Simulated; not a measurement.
The geometry is COD entry 1008161, unchecked; take it as a test cell. Its inner coordinates are ideal values, not refined ones.

Input and log of a run on LiRhO2: DFT, PBE, PAW with the program's default frozen-core files, scalar-relativistic.

Command: `dft run input.yaml --threads 1 --pin off --max-ram 3072MiB --backend cpu --events-out ev --progress --plain --runs-dir out` The run took 39 s on 1 thread of Arm Neoverse V1, with other jobs on the host, peak memory 0.47 GiB.

```yaml
crystal:
  lattice:
    - [1.5100007103, 0.8717993165, 4.76667]
    - [-1.5100007103, 0.8717993165, 4.76667]
    - [0.0, -1.7435986331, 4.76667]
  atoms:
    - { symbol: Li, position: [0.5, 0.5, 0.5] }
    - { symbol: Rh, position: [0.0, 0.0, 0.0] }
    - { symbol: O, position: [0.25, 0.25, 0.25] }
    - { symbol: O, position: [0.75, 0.75, 0.75] }
kpoints:
  mp_grid: { grid: [14, 14, 14] }
  band_path:
    path:
      - [0.0, 0.0, 0.0]
      - [0.5, 0.5, 0.5]
      - [0.8110329866, 0.1889670134, 0.5]
      - [0.5, -0.1889670134, 0.1889670134]
      - [0.5, 0.0, 0.0]
      - [0.0, 0.0, 0.0]
      - [0.3444835067, -0.3444835067, 0.0]
      - [0.6555164933, 0.0, 0.3444835067]
      - [0.5, 0.0, 0.5]
    npoints: 14
scf:
  occupations: { method: fermi_dirac, width: 0.08 }
hamiltonian:
  xc: pbe
  pseudopotentials: { kind: paw }
output:
  forces: true
  stress: true
  eigenvalues: true
  efg: { contact_densities: true }
  populations: true
  bader: true
  dos: { projected: true, de: 0.2, e_range: [-14, 8] }
  write_density: true
  write_potential: true
  elf: true
  volumetric_format: npy
```

Output:

```
basis.fft_grid_basis auto: the FFT boxes are laid along the combinations [[1, -1, 0], [0, 1, 0], [0, -1, 1]] of the cell's own vectors, 3.020, 5.076 and 3.020 Å long. The dense box has 24×36×24 points. Along the cell's own vectors, as sized, it would have 36×36×36, 2.25 times as many. Of the 12 symmetry operations that the crystal satisfies within crystal.symmetry.tolerance (time reversal apart; of a slab, those that keep its plane) the dense box along the cell's own vectors carries 12, and the one as laid loses 8 of those. basis.fft_grid_basis: typed keeps the cell's own vectors: state it where this run's energies or levels are differenced outside the engine with another run's, or held beside a run that keeps those vectors. Those combinations have planes normal to reciprocal vector 3, as the cell's own vectors have. Each planar average written beside output.write_density, output.write_potential has a row for each plane of the box: 24. The volumetric files lie along those combinations, not along the cell's own vectors: a cube or XSF file states them, and fields.json those of NumPy files.
Rh: output.efg is read without spin–orbit coupling, which moves field gradients at and beside such atoms by some per cent and up to a factor of two; PAW files take it under magnetization.noncollinear and magnetization.spin_orbit
Engine: dft
Pseudopotentials: kind: paw
Pseudopotential: Li, paw, valence charge 3, recommended cutoff 420 eV (normal)
Pseudopotential: Rh, paw, valence charge 17, recommended cutoff 420 eV (normal)
Pseudopotential: O, paw, valence charge 6, recommended cutoff 420 eV (normal)
Functional definition: PBE
  parameter kappa = 0.804
  parameter beta = 0.06672455060314922
  exchange = pbe_x(kappa = kappa, mu = beta*pi^2/3)
  correlation = pbe_c(beta = beta)
Crystal: 4 atoms, lattice volume = 37.650 Å³
Basis set: ecut = 420 eV, 717 PW (Γ), FFT grids on a1−a2, a2, −a2+a3, exchange–correlation on 48×72×48 points (8 copies of the dense FFT grid, shifted against one another)
Bands: 20, of which v1, the nominal top of the filled ones, is band 16 counted from 1 (15 counted from 0)
Symmetry: 12 space group operations
Space group: R-3m (ITA 166), of the structure as read, at distance tolerance 3.4e-5 Å
k-points: 288 of 2744
Non-local potential: Li, projectors of the file, l = 0: 3, l = 1: 2, l = 2: 1
Non-local potential: Rh, projectors of the file, l = 0: 3, l = 1: 2, l = 2: 2, l = 3: 1
Non-local potential: O, projectors of the file, l = 0: 2, l = 1: 2, l = 2: 1
PAW form: soft (Blöchl's): semilocal exchange-correlation on the pseudo side does not see the compensation charge
PAW one-centre angular grid: Li, 110 points (default); XC on 64 Gauss nodes
PAW one-centre angular grid: Rh, 590 points (default); XC on 64 Gauss nodes
PAW one-centre angular grid: O, 110 points (default); XC on 64 Gauss nodes
Initial density: superposition of atomic densities (neutral atoms: chi_scale 0, normalization atom), corrected by the library's trained network
Initial wavefunctions: pseudopotential atomic-orbital guess
Functional: x = pbe(κ = 0.804, μ = 0.2195149727645171), c = pbe(β = 0.06672455060314922)
SCF iter   1: F=—  HF=-7742.245768 eV  |F-HF|=—  |Δ(HF+E_count)|=         —  Δρ=2.15e-3  dr2=4.28e-4  ethr=1.77e-3  ⟨swp⟩=5.5  Hψ=24153  notcnv=0
preconditioner: auto → none  [insulator: Δε(μ)=1.183 eV  Ē_g=11.357 eV  σ=0.080 eV  W_gap=1.00  n_scr=16 (ndim 8)  ℏωp=28.4 eV  f_vac=0.000  D(μ)=0.00/eV (n_scr^D=0)  ε∞_Penn≈7.2]
SCF iter   2: F=—  HF=-7742.247476 eV  |F-HF|=—  |Δ(HF+E_count)|=   1.71e-3  Δρ=1.00e-3  dr2=7.35e-5  ethr=1.34e-6  ⟨swp⟩=2.7  Hψ=12729  notcnv=0
SCF iter   3: F=—  HF=-7742.247540 eV  |F-HF|=—  |Δ(HF+E_count)|=   6.48e-5  Δρ=2.55e-4  dr2=8.73e-6  ethr=2.30e-7  ⟨swp⟩=2.0  Hψ=10335  notcnv=0
SCF iter   4: F=—  HF=-7742.247546 eV  |F-HF|=—  |Δ(HF+E_count)|=   6.03e-6  Δρ=5.17e-5  dr2=2.81e-7  ethr=2.73e-8  ⟨swp⟩=2.0  Hψ=10080  notcnv=0
iter 5 did not close the SCF: its close was put off for the readings that it lacked (scf_convergence_deferred on its scf_iter line)
SCF iter   5: F=-7742.247547 eV  HF=-7742.247547 eV  |F-HF|=9.90e-9  |Δ(HF+E_count)|=   4.23e-7  Δρ=9.72e-6  dr2=1.20e-8  ethr=8.79e-10  ⟨swp⟩=2.0  Hψ=8933  notcnv=0
SCF iter   6: F=-7742.247547 eV  HF=-7742.247547 eV  |F-HF|=2.15e-10  |Δ(HF+E_count)|=   1.30e-8  Δρ=1.85e-6  dr2=5.30e-10  ethr=3.76e-11  ⟨swp⟩=5.1  Hψ=33493  notcnv=0
SCF 1 converged in 6 iterations: F = -7742.247547 eV  dr2 = 5.30e-10
  greatest PAW one-centre occupation: 1.000 electrons in one spin orbital (limit 2), on the Rh atom at site 1 (counted from 0), in its partial waves of l = 0
NSCF: frozen V_eff on 113 k-points
SCF converged after 6 iterations
Free energy (F): -7742.247547 eV
Harris-Foulkes:  -7742.247547 eV  (|F-HF|=2.15e-10)
Internal energy: -7742.247397 eV  (E = F + TS)
E sigma→0 (E₀):  -7742.247472 eV
Entropy (-TS):   -0.000150 eV (-0.038 meV/atom)
Fermi energy:    12.426473 eV
--- Per-component energies (eV) ---
  E_band       = -285.045176
  E_kinetic    = 943.135174
  E_local      = -3023.357171  (includes V_loc(G=0)·N_el)
  E_nonlocal   = 419.629227
  E_hartree    = 1105.034134
  E_xc         = -379.125713
  E_vxc        = -479.259575  (∫ρ·V_xc dr)
  E_paw        = -3924.139140  (= ΣΔE_a)
  E_vpaw       = -355.265766  (= ΣTr[D̂ρ^β])
  E_aug_tail   = 0.005591  (compensation charges beyond the density's cutoff)
  E_ewald      = -2883.429498
  E_smearing   = -0.000150  (= −TS)
  E_closure    = -0.000000  (closes the sum)
  Σ components = -7742.247547   (vs F -7742.247547, Δ=0.00e0)
--- Forces (eV/Å), atoms counted from 1 ---
  atom   1  Li     0.00000000     0.00000000    -0.00000000
  atom   2  Rh    -0.00000000    -0.00000000    -0.00000000
  atom   3  O      0.00000000    -0.00000000     1.24674638
  atom   4  O      0.00000000     0.00000000    -1.24674638
  max |Σ_I F_I| component: 1.39e-17 eV/Å
--- Stress (GPa, compression-positive) ---
       -0.630718      -0.000000       0.000000
        0.000000      -0.630718       0.000000
        0.000000       0.000000      -5.432357
  P = ⅓ Tr σ = -2.2313 GPa (-22.313 kbar)
--- PAW observables at the nuclei: V_zz in 10²¹ V/m², potentials from the cell's mean, atoms counted from 1 ---
  atom   1  Li V_zz =    +0.083130   η = 0.0000   by run symmetry: allowed
            electrostatic potential = -174.653073 V   contact ρ = 94.437801 e/Å³
  atom   2  Rh V_zz =    +2.971193   η = 0.0000   by run symmetry: allowed
            electrostatic potential = -7017.914715 V   contact ρ = 789855.782237 e/Å³
  atom   3  O  V_zz =    -1.539140   η = 0.0000   by run symmetry: allowed
            electrostatic potential = -625.866217 V   contact ρ = 2157.973947 e/Å³
  atom   4  O  V_zz =    -1.539140   η = 0.0000   by run symmetry: allowed
            electrostatic potential = -625.866217 V   contact ρ = 2157.973947 e/Å³
--- Band table (eV; the first three rows and the last of 288) ---
  k-point 0: bands = ["-66.7996", "-34.7246", "-34.6006", "-34.6006", "-32.9709", "-7.5531", "-6.3419", "4.8665", "6.2322", "6.2322", "9.2858", "9.2858", "9.5148", "10.0979", "10.0979", "11.1559", "13.6547", "13.6547", "15.7888", "18.3194"]
  k-point 1: bands = ["-66.7988", "-34.7230", "-34.6101", "-34.6029", "-32.9700", "-7.5076", "-6.3516", "4.9486", "6.1876", "6.2669", "8.8884", "9.0569", "9.4937", "10.2491", "10.3364", "11.1910", "13.5363", "13.6366", "16.0183", "18.6298"]
  k-point 2: bands = ["-66.7965", "-34.7185", "-34.6365", "-34.6090", "-32.9673", "-7.3793", "-6.3777", "5.1736", "6.1057", "6.3513", "8.1081", "8.7029", "9.3732", "10.3638", "10.7244", "11.2983", "13.3375", "13.5960", "16.6425", "19.4022"]
  k-point 287: bands = ["-66.7997", "-34.7262", "-34.6006", "-34.6006", "-32.9691", "-7.2751", "-6.6914", "5.9446", "6.2952", "6.2952", "7.7546", "9.1445", "9.1445", "10.1139", "10.1139", "11.1815", "13.6775", "13.6775", "16.8485", "18.9490"]
--- Löwdin populations: 4 sites ---
  site symbol       q [e]
     0     Li      2.2623
     1     Rh     16.0523
     2      O      6.7740
     3      O      6.7740
  spilling = 0.004295 (of n_electrons = 32.000000)
--- Bader charges: 4 sites ---
  site symbol  charge [e]  shift [e]
     0     Li      0.9007     0.0007
     1     Rh      1.1637     0.0058
     2      O     -1.0322     0.0025
     3      O     -1.0322     0.0025
  estimated error of the sums over rays = 4.2e-4 e
```
